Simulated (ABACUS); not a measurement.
**ScAs under changes of volume**

One of the cells (20.391 Å³/atom); the others are scaled copies at fixed shape and fractional positions:

```
As Sc
1.0
     0.00000    2.73200    2.73200
     2.73200    0.00000    2.73200
     2.73200    2.73200    0.00000
As Sc
1 1
Direct
  0.50000 0.50000 0.50000
  0.00000 0.00000 0.00000
```

```yaml
Program: ABACUS 3.10.1
Functional: PBE
Potentials_or_basis: PseudoDojo NC SR 0.4.1 PBE standard
Cutoff: 1361 eV
Density_cutoff: 5442 eV
Basis: TZDP LCAO (the cutoffs set its grid)
k_mesh: 8 × 8 × 8
Occupations: fermi-dirac, width 0.05 eV
Spin: no spin polarisation
```

| volume (Å³/atom) | energy over the lowest point (meV/atom) | pressure (GPa) |
| --- | --- | --- |
| 19.168 | ? | ? |
| 19.576 | 18.19 | 5.4 |
| 19.983 | 7.19 | 3.3 |
| 20.391 | 1.30 | 1.4 |
| 20.799 | 0.00 | -0.4 |
| 21.207 | 3.02 | -2.0 |
| 21.615 | 9.85 | -3.4 |

Q: What does the run at 19.168 Å³/atom give?

A: Energy over the lowest point 35.04 meV/atom; pressure 7.8 GPa.

Worked out: A Birch-Murnaghan fit of order 3 (a polynomial in V^(-2/3)) to the other rows has its minimum at 20.71 Å³/atom with B0 = V·E''(V) = 86 GPa and B' = 3.7. It gives 34.82 meV/atom at 19.168 Å³/atom, against the run's 35.04, and -dE/dV = 7.7 GPa, against 7.8.

Energies are extrapolated to zero smearing.

Caveats: the atomic orbitals were generated for these runs and aren't a published set; the basis of atomic orbitals isn't converged, which shifts pressures, moduli and gaps.

Cost: 7 timed runs behind this (PBE equation of state; inputs of 2 atoms) needed 8.6 to 10 s of wall time each (median 9.8 s), on 4 MPI ranks of AMD EPYC 9B14 (Zen 4). Launch command: `OMP_NUM_THREADS=1 mpirun -np 4 abacus > log`. The hosts were shared, so the times are rough.
